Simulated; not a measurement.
**CaAs2Pd2: equation of state with PBE**

Crystal: CaAs2Pd2.

```
CELL_PARAMETERS angstrom
-2.15490 2.15490 5.11336
2.15490 -2.15490 5.11336
2.15490 2.15490 -5.11336
ATOMIC_POSITIONS crystal
Pd 0.25000 0.75000 0.50000
Pd 0.75000 0.25000 0.50000
As 0.62025 0.62025 0.00000
As 0.37975 0.37975 0.00000
Ca 0.00000 0.00000 0.00000
```

The cell is a database's computed one.

```json
{
 "Program": "unnamed code",
 "Task": "equation of state",
 "Functional": "PBE",
 "Potentials or basis": "built-in PAW",
 "Cutoff": "420 eV",
 "Density cutoff": "1680 eV",
 "k mesh": "9 × 9 × 9",
 "Occupations": "fermi-dirac, width 0.05 eV",
 "Spin": "no spin polarisation"
}
```

```json
{
 "Equilibrium volume": "19.40 Å³/atom",
 "Bulk modulus at fixed shape and positions": "92 GPa",
 "Pressure derivative of the bulk modulus": "5.0"
}
```

Energy against volume, from the lowest point:
| volume (Å³/atom) | energy (meV/atom) |
| --- | --- |
| 17.856 | 42.02 |
| 18.236 | 22.93 |
| 18.616 | 10.00 |
| 18.995 | 2.56 |
| 19.375 | 0.00 |
| 19.755 | 1.77 |
| 20.135 | 7.37 |

All runs of the series together: 21 s on 2 threads of AMD EPYC 9B45 (Zen 5), with other jobs on the host.

Caveat: the cell was scaled at fixed shape and fractional positions, which overstates the stiffness of a crystal with free parameters, most of all of layers and chains.
